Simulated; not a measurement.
**SrPd$_{2}$**

```
Sr Pd
1.0
     0.00000    3.91300    3.91300
     3.91300    0.00000    3.91300
     3.91300    3.91300    0.00000
Sr Pd
2 4
Cartesian
  3.9130 3.9130 3.9130
  5.8695 5.8695 5.8695
  0.9782 0.9782 0.9782
  0.9782 2.9347 2.9347
  2.9347 2.9347 0.9782
  2.9347 0.9782 2.9347
```

Atom numbers follow the list: Sr1, Sr2, Pd3, Pd4, Pd5, Pd6.

The conventional cell has a = 7.826 Å, b = 7.826 Å, c = 7.826 Å, α = 90.00°, β = 90.00°, γ = 90.00°. Sr (atom 1) has 12 Pd at 3.24 Å and 4 Sr at 3.39 Å as nearest neighbours. Around Pd (atom 3) lie 6 Pd at 2.77 Å.

The cell is COD entry 2310982, as deposited and not checked against the literature; nothing was relaxed.

Spin polarisation is left out, and whether a magnetic state lies lower isn't shown here.

Levels of theory: DFT, PBE, all-electron LAPW, scalar-relativistic; DFT, PBE, PAW with the program's default frozen-core files, scalar-relativistic.

For LAPW: a Γ-centred 6×6×6 k mesh, Fermi–Dirac smearing of 0.03 eV, basis error target 1 meV/atom, no spin polarisation. PAW takes a cutoff of 420 eV at this cell. The runs share mesh, smearing and spin set-up. Values come from LAPW unless marked.

```
Pressure at this cell                                                                                                  : 35.8 kbar
Band gap                                                                                                               : none: bands cross the Fermi level, a metal
Density of states at the Fermi level (0.2 eV bin)                                                                      : 1.86 states/eV per cell
Löwdin charges (with 3.26 e of the cell spilling out of the atomic basis, so their sizes and signs hang on that basis) : Sr1 0.90, Pd3 0.37 e
Bader charges (from the PAW run)                                                                                       : Sr1 +1.27, Pd3 -0.63 e
Volume per atom                                                                                                        : 19.97 Å³
```

Of two timed runs behind this (inputs of 6 atoms), the shorter took 20 s of wall time and the longer 91 s, on 2 threads (processor not recorded). The program was a development build.
